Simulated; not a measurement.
Input and output of a one-shot G0W0 calculation on ZrO2 (Fm-3m) from a database structure (a PAW code, G0W0@HSE06 with 244 empty bands, a screening cutoff of 220 eV and a 6×6×6 mesh). Cell and atoms come from a relaxation with r2SCAN.

input.yaml:
```yaml
crystal:
  lattice:
    - [0.0, 2.5447138353, 2.5447138353]
    - [2.5447138353, 0.0, 2.5447138353]
    - [2.5447138353, 2.5447138353, 0.0]
  atoms:
    - { symbol: Zr, position: [0.0, 0.0, 0.0] }
    - { symbol: O, position: [0.25, 0.25, 0.25] }
    - { symbol: O, position: [0.75, 0.75, 0.75] }
kpoints:
  mp_grid: { grid: [6, 6, 6] }
hamiltonian:
  xc: hse06
scf:
  occupations: { method: fixed }
gw:
  n_empty_bands: 244
  ecut_chi: 220
  qp_bands: [v2, c2]
  qp_kpoints: band_edges
  screening: { model: contour_deformation }
```

Q: It ran on 1 × NVIDIA H100 80GB HBM3 with 2 threads of AMD EPYC 7R13 Processor (Zen 3) (shared host), load about 0.9 per core. About how long did it take, and how much host memory at the peak?

A: About 84 s, with a peak of 1.6 GiB.

Q: What will the output look like, and what does it show?

A: The log, with set-up remarks and timings taken out:
```
Pseudopotential: Zr, paw, valence charge 12, recommended cutoff 420 eV (normal)
Pseudopotential: O, paw, valence charge 6, recommended cutoff 420 eV (normal)
Functional definition: HSE06
Crystal: 3 atoms, lattice volume = 32.957 Å³
Basis set: ecut = 420 eV, 645 PW (Γ)
Bands: 16, of which v1, the nominal top of the filled ones, is band 12 counted from 1 (11 counted from 0)
Symmetry: 48 space group operations
Space group: Fm-3m (ITA 225)
k-points: 16 of 216
[warm-up without exact exchange]
SCF iter   1: HF=-5323.814721 eV  Δρ=3.36e-3  dr2=2.88e-3
SCF iter   2: HF=-5323.816075 eV  Δρ=3.08e-3  dr2=2.61e-3
SCF iter   3: HF=-5323.815460 eV  Δρ=7.38e-4  dr2=5.80e-5
SCF 1 stopped early in 3 iterations: F = -5323.815487 eV  dr2 = 5.80e-5
[exact exchange on]
Exchange kernel: α = 0.2500, screened, ω = 0.2079 Å⁻¹, Wigner–Seitz truncation, v(0) = 1045.7138 eV·Å³, q-mesh 6×6×6
preconditioner: auto → none  [insulator: Δε(μ)=5.322 eV  ℏωp=30.3 eV]
SCF 2 stopped early in 6 iterations: F = -5326.009165 eV  dr2 = 4.71e-6
hybrid outer 1: dexx = +1.532e-2 eV, tail = 2.54e-5 eV
SCF 3 converged in 2 iterations: F = -5326.009090 eV  dr2 = 6.21e-8
hybrid outer 2: dexx = +5.584e-7 eV, tail = 1.45e-7 eV, Δε = 1.80e-3 eV
hybrid SCF converged: 2 outer / 8 inner (+3 warm-up)
Free energy (F): -5326.009090 eV
Fermi energy:    11.157392 eV
--- Per-component energies (eV) ---
  E_band       = -108.197132
  E_kinetic    = 689.067045
  E_local      = -1135.812575
  E_nonlocal   = 167.372838
  E_hartree    = 375.425874
  E_xc         = -250.269338
  E_vxc        = -304.670813
  E_exx        = -70.930810
  E_paw        = -3261.714109
  E_vpaw       = -133.148989
  E_ewald      = -1838.705580
  E_core_change = -0.447419
--- G₀W₀: contour deformation, 6 samples at zero and on the imaginary axis and 2 off it, 216 q-points, 244 empty bands' worth ---
    ik  band        ε_KS         Σx   Σc(E_QP)       V_xc       Z   E_QP_lin       E_QP  E_QP is
     0    11     10.5682   -26.1666     3.8901   -22.1739  0.7890    10.4655    10.4656  root
     0    12     10.5682   -26.1666     3.8901   -22.1739  0.7890    10.4655    10.4656  root
     0    13     16.1376   -10.0541    -5.2850   -15.7662  0.8297    16.5660    16.5647  root
     0    14     16.1376   -10.0541    -5.2850   -15.7662  0.8297    16.5660    16.5647  root
     1    11     10.1289   -25.5189     3.7964   -21.5967  0.7889    10.0030    10.0032  root
     1    12     10.1289   -25.5189     3.7964   -21.5967  0.7889    10.0030    10.0032  root
     1    13     16.5830   -10.8542    -5.2265   -16.5372  0.8233    17.0410    17.0394  root
     1    14     16.5830   -10.8542    -5.2265   -16.5372  0.8233    17.0410    17.0394  root
     2    11      9.5222   -25.4518     3.9176   -21.3924  0.7855     9.3803     9.3805  root
     2    12      9.5222   -25.4518     3.9176   -21.3924  0.7855     9.3803     9.3805  root
     2    13     16.9333   -11.0012    -5.3400   -16.8092  0.8200    17.4030    17.4012  root
     2    14     16.9333   -11.0012    -5.3400   -16.8092  0.8200    17.4030    17.4012  root
     3    11      9.3466   -25.9598     4.0983   -21.7252  0.7826     9.2101     9.2103  root
     3    12      9.3466   -25.9598     4.0983   -21.7252  0.7826     9.2101     9.2103  root
     3    13     16.8198   -10.5051    -5.4411   -16.4023  0.8233    17.2775    17.2758  root
     3    14     16.8198   -10.5051    -5.4411   -16.4023  0.8233    17.2775    17.2758  root
     4    11     10.6070   -26.3824     3.9050   -22.3874  0.7886    10.5168    10.5169  root
     4    12     10.6070   -26.3824     3.9050   -22.3874  0.7886    10.5168    10.5169  root
     4    13     16.4676   -10.1044    -5.4208   -15.9605  0.8263    16.9044    16.9029  root
     4    14     16.7999   -11.2721    -5.1528   -16.8899  0.8205    17.2666    17.2649  root
     6    11      9.3968   -25.8811     4.0461   -21.7096  0.7829     9.2712     9.2714  root
     6    12      9.7739   -25.9625     3.9564   -21.8975  0.7851     9.6652     9.6654  root
     6    13     16.9307   -11.0342    -5.1352   -16.6194  0.8215    17.3822    17.3806  root
     6    14     17.0593   -10.5627    -5.5391   -16.5609  0.8201    17.5202    17.5184  root
     7    11      8.8840   -25.3467     4.0673   -21.1305  0.7809     8.7349     8.7352  root
     7    12     10.2643   -26.3497     3.9286   -22.3330  0.7870    10.1760    10.1761  root
     7    13     16.6479   -10.4201    -5.2328   -16.0887  0.8266    17.0852    17.0838  root
     7    14     17.3619   -11.3954    -5.3882   -17.2624  0.8142    17.8426    17.8406  root
     8    11      9.1482   -24.5940     3.7874   -20.6390  0.7859     8.9803     8.9806  root
     8    12     10.6354   -26.5223     3.9084   -22.5328  0.7885    10.5543    10.5544  root
     8    13     16.6260   -10.4548    -5.3441   -16.2440  0.8245    17.0726    17.0710  root
     8    14     17.2014   -11.7489    -5.2077   -17.4437  0.8147    17.6906    17.6886  root
     9    11     10.2400   -26.2676     3.9010   -22.2828  0.7869    10.1562    10.1562  root
     9    12     10.2400   -26.2676     3.9010   -22.2828  0.7869    10.1562    10.1562  root
     9    13     16.8565   -11.1157    -4.9771   -16.5218  0.8213    17.2869    17.2855  root
     9    14     17.2292   -10.3091    -5.7475   -16.5087  0.8171    17.6832    17.6813  root
  […]
```
The trailing digits, and the zero of the energies, depend on the potentials and thresholds.

The points are ik 0 = (0, 0, 0) (Γ), ik 1 = (0, 0, 1/6), ik 2 = (0, 0, 1/3), ik 3 = (0, 0, -1/2), ik 4 = (0, 1/6, 1/6), ik 6 = (0, 1/6, -1/2), ik 7 = (0, 1/6, -1/3), ik 8 = (0, 1/6, -1/6), ik 9 = (0, 1/3, 1/3), ik 10 = (0, 1/3, -1/2), ik 11 = (0, 1/3, -1/3), ik 12 = (0, -1/2, -1/2); band 12 is the last filled one.

The quasiparticle gap on this mesh is 5.46 eV (k = (0, -1/2, -1/2) to Γ), against 4.98 eV from HSE06: +0.48 eV. Renormalisation factors Z lie between 0.78 and 0.83. G0W0 values are finite-basis, finite-mesh values.

Spin-unpolarised throughout; all numbers are computed.
